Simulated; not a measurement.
## Tl2TeBr6: field gradients at two levels of theory

Cell: an entry of the Crystallography Open Database (COD), ions relaxed with PBE at fixed cell.

```cif
data_Tl2TeBr6
_symmetry_space_group_name_H-M 'P4/mnc'
_symmetry_Int_Tables_number 128
_cell_length_a 7.4680
_cell_length_b 7.4680
_cell_length_c 10.6820
_cell_angle_alpha 90.000
_cell_angle_beta 90.000
_cell_angle_gamma 90.000
loop_
_atom_site_label
_atom_site_type_symbol
_atom_site_symmetry_multiplicity
_atom_site_Wyckoff_symbol
_atom_site_fract_x
_atom_site_fract_y
_atom_site_fract_z
Tl Tl 4 d 0.0000 0.5000 0.2500
Te Te 2 a 0.0000 0.0000 0.0000
Br7 Br 4 e 0.0000 0.0000 0.2543
Br11 Br 8 h 0.2052 0.3013 0.0000
```

One atom of each set is listed.

First run. The numbers come from a DFT calculation (PBE, plane waves and PAW, scalar-relativistic, 420 eV cutoff, Γ-centred 4×4×3 k-points, Fermi–Dirac smearing 0.02 eV).

| site | V_zz (10²¹ V/m²) | η |
| --- | --- | --- |
| Tl | 9.38 | 0.37 |
| Te | -0.99 | 0.00 |
| Br7 | 34.3 | 0.00 |
| Br11 | 34.4 | 0.07 |

Second run. The same atoms and settings, except that the functional is r2SCAN and the cutoff is 500 eV.

(1) What does the second run give?

Results:

(1) 

```tsv
site	V_zz	η	change of V_zz
Tl	8.77	0.37	-0.61
Te	-0.98	0.00	+0.01
Br7	34.7	0.00	+0.36
Br11	34.9	0.06	+0.47
```

The largest change of V_zz is on Tl, from 9.38 to 8.77. In per cent, |V_zz| changes by -7 on Tl, 0 on Te, +1 on Br (all sites that start above 0.5).

Spin–orbit coupling is left out, which by the program's warning shifts gradients at and beside Tl by some per cent, and by up to a factor of two.

Timing: of two timed runs behind this (inputs of 18 atoms), the shorter needed 87 s of wall time and the longer 2.3 min, on one thread of Intel Xeon Platinum 8488C (Sapphire Rapids). Launch command: `dft run input.yaml --threads 1 --pin off --max-ram 3072MiB --backend cpu --events-out ev --progress --plain --runs-dir out`. The hosts were shared, and the program was a development build.
